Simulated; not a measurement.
**TiAl: O interstitial**

These are results of an electronic-structure code, DFT PBE, scalar-relativistic, plane waves, PAW, not measurements. Settings: 420 eV cutoff, 5×5×5 k-mesh, Gaussian smearing of 0.10 eV, no spin polarisation.

Host crystal, relaxed:

```
Ti Al
1.0
     2.82164    0.00000    0.00000
     0.00000    2.82164    0.00000
     0.00000    0.00000    4.07827
Ti Al
1 1
Direct
  0.50000 0.50000 0.50000
  0.00000 0.00000 0.00000
```

Supercell of 16 atoms, rows in host cell vectors: 0 -2 1; -2 0 -1; 2 0 -1. Atoms relax at the host's cell, keeping the symmetry that the supercell leaves at the site. The cell is small, so energies carry finite-size errors of tenths of an eV. The host is a metal. Atoms are taken from and returned to the elements' standard states.

Defect: O interstitial set at (0.000, 0.000, 0.500) of the host cell. Before relaxation its nearest neighbours are 4 Ti at 2.00 Å, 2 Al at 2.04 Å.

```json
{"charge": "0", "E_f at the valence band top (eV)": "-3.20", "moment (μB)": "0.00", "largest move (Å)": "0.12", "atoms near the site": "4 Ti at 2.06 Å, 2 Al at 2.15 Å"}
```

Cost: 2 runs of about 5.5 core-minutes in all, on Intel Xeon Processor @ 2.50GHz (Skylake/Cascade Lake) (shared hosts).